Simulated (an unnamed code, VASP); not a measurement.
**BP in VASP and in the unnamed code**

Contents of INCAR:

```
PREC = Accurate ; ENCUT = 520
EDIFF = 1E-7 ; ISMEAR = 0
SIGMA = 0.05 ; LREAL = F
LASPH = T ; NELM = 100
ALGO = Normal ; ISIF = 2
LWAVE = F ; LCHARG = F
NBANDS = 16
```

File KPOINTS:

```
Automatic mesh
0
Gamma
  12 12 6
```

The input POSCAR:

```
BP
1.0
    3.1883156361      0.0000000000      0.0000000000
   -1.5941578181      2.7611623362      0.0000000000
    0.0000000000      0.0000000000      5.2900735300
B P
2 2
Direct
    0.6666666667      0.3333333333      0.5169477528
    0.3333333333      0.6666666667      0.0169477528
    0.6666666667      0.3333333333      0.8745926600
    0.3333333333      0.6666666667      0.3745926600
```

Input for the unnamed code:

```yaml
crystal:
  lattice:
    - [3.1883156361, 0.0, 0.0]
    - [-1.5941578181, 2.7611623362, 0.0]
    - [0.0, 0.0, 5.29007353]
  atoms:
    - { symbol: B, position: [0.6666666667, 0.3333333333, 0.5169477528] }
    - { symbol: B, position: [0.3333333333, 0.6666666667, 0.0169477528] }
    - { symbol: P, position: [0.6666666667, 0.3333333333, 0.87459266] }
    - { symbol: P, position: [0.3333333333, 0.6666666667, 0.37459266] }
basis:
  ecutwfc: 420
kpoints:
  mp_grid: { grid: [12, 12, 6] }
hamiltonian:
  xc: lda
scf:
  occupations: { method: gaussian, width: 0.05 }
output:
  forces: true
  stress: true
  eigenvalues: true
```

Change from the starting cell: all B atoms moved +0.087 Å, as atom 1 along Cartesian [0 0 1].

Alike in both runs: task single point; functional LDA; k mesh 12 × 12 × 6; occupations gaussian, width 0.05 eV; no spin polarisation.

```csv
,VASP,unnamed code
version,VASP 6.6.1,unnamed code
potentials or method,"VASP PAW LDA potentials, release 64 (B, P)","scalar-relativistic, plane waves, PAW"
plane-wave cutoff (eV),520,420
valence electrons in the cell,16,16
```

VASP gave:

```
gap on the k mesh at the Fermi level (eV)       : 0.04
least direct gap on the mesh (eV)               : 2.11
pressure (GPa)                                  : -4.5
largest component of the traceless stress (GPa) : 5.11
rms of the force components (eV/Å)              : 1.044
```

Task: Which values does the unnamed code return?

Result: gap on the k mesh at the Fermi level (eV): 0.04; least direct gap on the mesh (eV): 2.11; pressure (GPa): -4.4; largest component of the traceless stress (GPa): 5.17; rms of the force components (eV/Å): 1.048.

Atom by atom the forces differ by 0.005 eV/Å (rms over components).

Caveats: forces of over 1 eV/Å show positions far from the minimum, so gaps and moduli don't describe the material at rest. A k mesh can miss the band edges.

How long it took:

|  | VASP | unnamed code |
| --- | --- | --- |
| wall time | not given | 3.3 s |
| run on | 1 core | 1 thread |
| processor | Intel Xeon Platinum 8175M (Skylake/Cascade Lake) | not recorded |
| launch command | `mpirun -np 1 vasp_std > vasp.out` | `dft run input.yaml --threads 1 --pin off --max-ram 1228MiB --backend cpu --events-out ev --progress --plain --runs-dir out` |

Each time is that of a single run on a host shared with other jobs, which can slow it. A run may also have computed things that aren't shown. The unnamed code was a development build. These times show the scale of the cost.
